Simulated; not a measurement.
# SbAs (R3m): a series of runs

The runs below take SbAs through single point, with PBE.

Everything below comes from runs of the program. Logs are shortened: lines on timing, memory, paths and dates and some standing lists are left out, and cuts for length are marked.

**1. The structure**

Symmetry: R3m, No. 160, trigonal system. Conventional cell: a = 4.065 Å, b = 4.065 Å, c = 11.150 Å, α = 90.00°, β = 90.00°, γ = 120.00°. Sb (site symmetry 3m) has 3 As at 2.73 Å as nearest neighbours. As (site symmetry 3m) is surrounded by 3 Sb at 2.73 Å.

The cell is a database's computed one.

**2. Single point, PBE**

Contents of input.yaml:

```yaml
crystal:
  lattice:
    - [2.0327141219, 1.1735880455, 3.7165943]
    - [-2.0327141219, 1.1735880455, 3.7165943]
    - [0.0, -2.3471760909, 3.7165943]
  atoms:
    - { symbol: Sb, position: [0.77090159, 0.77090159, 0.77090159] }
    - { symbol: As, position: [0.22910041, 0.22910041, 0.22910041] }
kpoints:
  mp_grid: { grid: [8, 8, 8] }
scf:
  occupations: { method: gaussian, width: 0.014 }
hamiltonian:
  xc: pbe
  pseudopotentials: { kind: all_electron, lapw: { basis_error: 0.001 } }
output:
  forces: true
  stress: true
  eigenvalues: true
```

Potentials or basis: all-electron LAPW, scalar-relativistic.

The run is started by

```console
dft run input.yaml --threads 1 --pin off --max-ram 3072MiB --backend cpu --events-out ev --progress --plain --runs-dir out
```

The log of the run:

```text
Warning: RAYON_NUM_THREADS=1 ignored (pool sized by the plan → 1); use --threads N
LAPW: plane waves up to 8.115 Å⁻¹, error target 1.0e-3 eV per atom; small_component_spin mean_spin; As in spheres of 1.323 Å, 23 of its electrons in bands, Dirac shells []; Sb in spheres of 1.406 Å, 23 of its electrons in bands, Dirac shells [] (how accurate: hamiltonian.pseudopotentials.lapw.basis_error, Limitations)
Engine: dft, aarch64-unknown-linux-gnu
Pseudopotentials: kind: all_electron
Pseudopotential: Sb, LAPW, valence charge 23, lapw/all_electron/scalar/gaussian/Sb, Koelling and Harmon's equation, gaussian nucleus
Pseudopotential: As, LAPW, valence charge 23, lapw/all_electron/scalar/gaussian/As, Koelling and Harmon's equation, gaussian nucleus
Functional definition: PBE
  parameter kappa = 0.804
  parameter beta = 0.06672455060314922
  exchange = pbe_x(kappa = kappa, mu = beta*pi^2/3)
  correlation = pbe_c(beta = beta)
Crystal: 2 atoms, lattice volume = 53.197 Å³
Basis set: ecut = 250.90821545393848 eV, 483 PW (Γ), exchange–correlation at level 2
Bands: 28, of which v1, the nominal top of the filled ones, is band 23 counted from 1 (22 counted from 0)
Symmetry: 6 space group operations
Space group: R3m (ITA 160), of the structure as read, at distance tolerance 3.8e-5 Å
k-points: 65 of 512 (time reversal used)
Non-local potential: Sb, projectors of the file, none
Non-local potential: As, projectors of the file, none
Initial density: superposition of atomic densities (chi_scale 0.1, normalization cell, long waves kept (reshape's long-wave potential 0.00 eV rms))
Initial wavefunctions: plane waves of lowest kinetic energy (no species holds an atomic orbital)
Functional: x = pbe(κ = 0.804, μ = 0.2195149727645171), c = pbe(β = 0.06672455060314922)
iter 1 solved again at ethr=6.64e-4 eV; its pass at ethr=1.00e-1 eV (dr2=3.05e-1 eV) is discarded
SCF iter   1: F=—  HF=-237892.202245 eV  |F-HF|=—  |Δ(HF+E_count)|=         —  Δρ=1.93e-2  dr2=3.06e-1  ethr=6.64e-4  ⟨swp⟩=2.3  Hψ=11584  notcnv=0
preconditioner: auto → LDOS  [insulator: Δε(μ)=0.118 eV  Ē_g=10.189 eV  σ=0.014 eV  W_gap=0.50  n_scr=14 (ndim 8)  ℏωp=16.1 eV  f_vac=0.020  D(μ)=0.94/eV (n_scr^D=2)  ε∞_Penn≈3.5  β→1.0]
iter 2 solved again at ethr=5.70e-5 eV; its pass at ethr=6.64e-4 eV (dr2=2.62e-2 eV) is discarded
SCF iter   2: F=—  HF=-237892.152340 eV  |F-HF|=—  |Δ(HF+E_count)|=   4.99e-2  Δρ=5.25e-3  dr2=2.63e-2  ethr=5.70e-5  ⟨swp⟩=2.0  Hψ=9603  notcnv=0
SCF iter   3: F=—  HF=-237892.146096 eV  |F-HF|=—  |Δ(HF+E_count)|=   6.24e-3  Δρ=2.80e-3  dr2=9.34e-3  ethr=5.70e-5  ⟨swp⟩=3.0  Hψ=5996  notcnv=0
SCF iter   4: F=—  HF=-237892.142362 eV  |F-HF|=—  |Δ(HF+E_count)|=         —  Δρ=1.13e-3  dr2=1.46e-3  ethr=2.03e-5  ⟨swp⟩=2.0  Hψ=5571  notcnv=0
the basis was enlarged: its passes take 172.4 KiB over the memory plan, 1 of 1 planned eigensolver slots
SCF iter   5: F=—  HF=-237892.141897 eV  |F-HF|=—  |Δ(HF+E_count)|=   4.65e-4  Δρ=2.87e-4  dr2=8.97e-5  ethr=3.18e-6  ⟨swp⟩=2.0  Hψ=5269  notcnv=0
SCF iter   6: F=—  HF=-237892.141862 eV  |F-HF|=—  |Δ(HF+E_count)|=   3.45e-5  Δρ=5.04e-5  dr2=1.79e-6  ethr=1.95e-7  ⟨swp⟩=2.0  Hψ=5255  notcnv=0
SCF iter   7: F=—  HF=-237892.141862 eV  |F-HF|=—  |Δ(HF+E_count)|=   9.55e-8  Δρ=1.73e-5  dr2=1.84e-7  ethr=3.90e-9  ⟨swp⟩=2.9  Hψ=5367  notcnv=0
SCF iter   8: F=-237892.141863 eV  HF=-237892.141863 eV  |F-HF|=6.26e-8  |Δ(HF+E_count)|=   2.16e-7  Δρ=3.25e-6  dr2=8.93e-9  ethr=4.01e-10  ⟨swp⟩=3.0  Hψ=5576  notcnv=0
SCF 1 converged in 8 iterations: F = -237892.141863 eV  dr2 = 8.93e-9
SCF converged after 8 iterations
Free energy (F): -237892.141863 eV
Harris-Foulkes:  -237892.141863 eV  (|F-HF|=6.26e-8)
Internal energy: -237892.141770 eV  (E = F + TS)
E sigma→0 (E₀):  -237892.141816 eV
Entropy (-TS):   -0.000093 eV (-0.046 meV/atom)
Fermi energy:    11.779333 eV
--- Per-component energies (eV) ---
  E_band       = -2194.655098
  E_kinetic    = 248768.824706
  E_xc         = -6925.287727
  E_electrostatic = -479735.678749  (all electrons and nuclei)
  E_smearing   = -0.000093  (= −TS)
  E_closure    = 0.000000  (closes the sum)
  E_atoms      = -237883.323395  (free atoms, spherical and without spin; not in F)
  Σ components = -237892.141863   (vs F -237892.141863, Δ=0.00e0)
  Basis errors (estimates in eV, not in F): energy 4.3e-4 per atom: plane waves 3.8e-4 (2.2e-4 summed), levels above the bands 0.0e0, relativity 4.4e-8, radial functions 4.2e-5, core shells 1.3e-8; eigenvalues (radial functions only) 1.1e-6; not estimated: angular momenta, meshes, grids; target (lapw.basis_error) 1.0e-3; muffin-tin radii As 1.323 Å, Sb 1.406 Å
--- Forces (eV/Å), atoms counted from 1 ---
  atom   1  Sb    -0.00000000    -0.00000000    -0.16115058
  atom   2  As     0.00000000     0.00000000     0.16112801
  max |Σ_I F_I| component: 2.26e-5 eV/Å
--- Stress (GPa, compression-positive) ---
        1.373496       0.000000       0.000000
        0.000000       1.373496      -0.000000
        0.000000      -0.000000       0.711797
  P = ⅓ Tr σ = 1.1529 GPa (11.529 kbar)
--- Band table (eV; the first three rows and the last of 65) ---
  k-point 0: bands = ["-173.8739", "-132.9616", "-117.2507", "-117.2507", "-117.2358", "-85.9401", "-85.9401", "-85.9132", "-24.2885", "-24.2885", "-24.2756", "-24.2756", "-24.2693", "-17.7583", "-17.7583", "-17.7293", "-17.7293", "-17.7229", "-1.9160", "6.1394", "9.4149", "9.8585", "9.8585", "13.5525", "14.5169", "14.5169", "17.7637", "17.7637"]
  k-point 1: bands = ["-173.8739", "-132.9616", "-117.2507", "-117.2507", "-117.2358", "-85.9401", "-85.9401", "-85.9132", "-24.2884", "-24.2883", "-24.2756", "-24.2756", "-24.2692", "-17.7587", "-17.7571", "-17.7298", "-17.7297", "-17.7220", "-1.7371", "5.5414", "9.4526", "9.7653", "9.9175", "13.6262", "14.0923", "14.2462", "16.9515", "17.4860"]
  k-point 2: bands = ["-173.8739", "-132.9616", "-117.2507", "-117.2507", "-117.2358", "-85.9401", "-85.9401", "-85.9132", "-24.2883", "-24.2879", "-24.2755", "-24.2755", "-24.2690", "-17.7595", "-17.7541", "-17.7310", "-17.7305", "-17.7199", "-1.2117", "4.1991", "9.3262", "9.5710", "10.3259", "12.9029", "13.3872", "13.5801", "17.1532", "17.7802"]
  k-point 64: bands = ["-173.8739", "-132.9616", "-117.2507", "-117.2507", "-117.2358", "-85.9401", "-85.9401", "-85.9132", "-24.2883", "-24.2883", "-24.2752", "-24.2752", "-24.2690", "-17.7595", "-17.7595", "-17.7276", "-17.7276", "-17.7213", "-0.7054", "2.4864", "10.1820", "10.1820", "11.0700", "12.3642", "12.3642", "13.1712", "18.8775", "21.2287"]
```

Wall time 37 s (1 thread of Arm Neoverse V1, shared host); peak memory 0.37 GiB.

What came out:

- Free energy: -237892.1419 eV
- Pressure: 1.2 GPa
- Largest force: 0.161 eV/Å
- Band gap on the k mesh: none (metal or under the smearing width)

Forces in eV/Å, atoms in the order of the input:
```
Sb   0.000  0.000 -0.161
As   0.000  0.000  0.161
```

The run has no spin-orbit coupling, so splittings on Sb are missing.

**3. Single point, PBE**

Changes to input.yaml since step 2:

```diff
@@ -11,3 +11,3 @@
 scf:
-  occupations: { method: gaussian, width: 0.014 }
+  occupations: { method: gaussian, width: 0.029 }
 hamiltonian:
```

Potentials or basis: all-electron LAPW, scalar-relativistic.

The run is started by

```console
dft run input.yaml --threads 1 --pin off --max-ram 3072MiB --backend cpu --events-out ev --progress --plain --runs-dir out
```

It took 34 s on 1 thread of Arm Neoverse V1, shared host; peak memory 0.36 GiB.

The run converged. Its results:

| Quantity | Value |
| --- | --- |
| Free energy | -237892.1420 eV |
| Pressure | 1.2 GPa |
| Largest force | 0.161 eV/Å |
| Band gap on the k mesh | none (metal or under the smearing width) |

Forces on the atoms (eV/Å):
```
Sb   0.000  0.000 -0.161
As   0.000  0.000  0.161
```

Stress tensor (GPa, compression positive):
```
1.37 0.00 0.00
0.00 1.37 0.00
0.00 0.00 0.71
```

Levels at points of the mesh, in eV from the Fermi level:
```tsv
k point	band 21	band 22	band 23	band 24	band 25	band 26
(0.00, 0.00, 0.00)	-2.36	-1.92	-1.92	1.77	2.74	2.74
(0.00, 0.00, -0.50)	-2.45	-2.43	-0.56	-0.31	0.36	0.99
(0.00, -0.50, -0.50)	-5.55	-3.91	-3.77	1.51	4.88	5.82
(-0.50, -0.50, -0.50)	-1.60	-1.60	-0.71	0.58	0.58	1.39
```

**4. Single point, PBE**

Changes to input.yaml since step 3:

```diff
@@ -11,3 +11,3 @@
 scf:
-  occupations: { method: gaussian, width: 0.029 }
+  occupations: { method: gaussian, width: 0.019 }
 hamiltonian:
```

The run is started by

```console
dft run input.yaml --threads 1 --pin off --max-ram 3072MiB --backend cpu --events-out ev --progress --plain --runs-dir out
```

Wall time 33 s (1 thread of Arm Neoverse V1, shared host); peak memory 0.36 GiB.

The run converged. Its results:

| Quantity | Value |
| --- | --- |
| Free energy | -237892.1419 eV |
| Pressure | 1.2 GPa |
| Largest force | 0.161 eV/Å |
| Band gap on the k mesh | none (metal or under the smearing width) |

Forces in eV/Å, atoms in the order of the input:
```
Sb   0.000  0.000 -0.161
As   0.000  0.000  0.161
```

Stress tensor (GPa, compression positive):
```
1.37 0.00 0.00
0.00 1.37 0.00
0.00 0.00 0.71
```

Levels at points of the mesh, in eV from the Fermi level:
```
              k point  band 20  band 21  band 22  band 23  band 24  band 25  band 26  band 27
   (0.00, 0.00, 0.00)    -5.64    -2.36    -1.92    -1.92     1.77     2.74     2.74     5.98
  (0.00, 0.00, -0.50)    -9.95    -2.45    -2.43    -0.56    -0.31     0.36     0.99     7.74
 (0.00, -0.50, -0.50)    -8.67    -5.55    -3.91    -3.77     1.51     4.88     5.82     6.53
(-0.50, -0.50, -0.50)    -9.29    -1.60    -1.60    -0.71     0.58     0.58     1.39     7.10
```

The run has no spin-orbit coupling, so splittings on Sb are missing.

**5. Summary**

```tsv
smearing	gap on the mesh (eV)	pressure (GPa)	largest force (eV/Å)
gaussian 0.014 eV	none	1.2	0.16
gaussian 0.029 eV	none	1.2	0.16
gaussian 0.019 eV	none	1.2	0.16
```

Alike in all rows: task single point; level PBE; potentials or basis all-electron LAPW, scalar-relativistic; no spin polarisation; cell as given; k mesh 8 × 8 × 8; cutoff (eV) 251; basis error allowed 0.001 eV/atom.

Every run on the cell as given and a fine mesh finds a metal.

Compare energies only between runs with the same functional and basis.
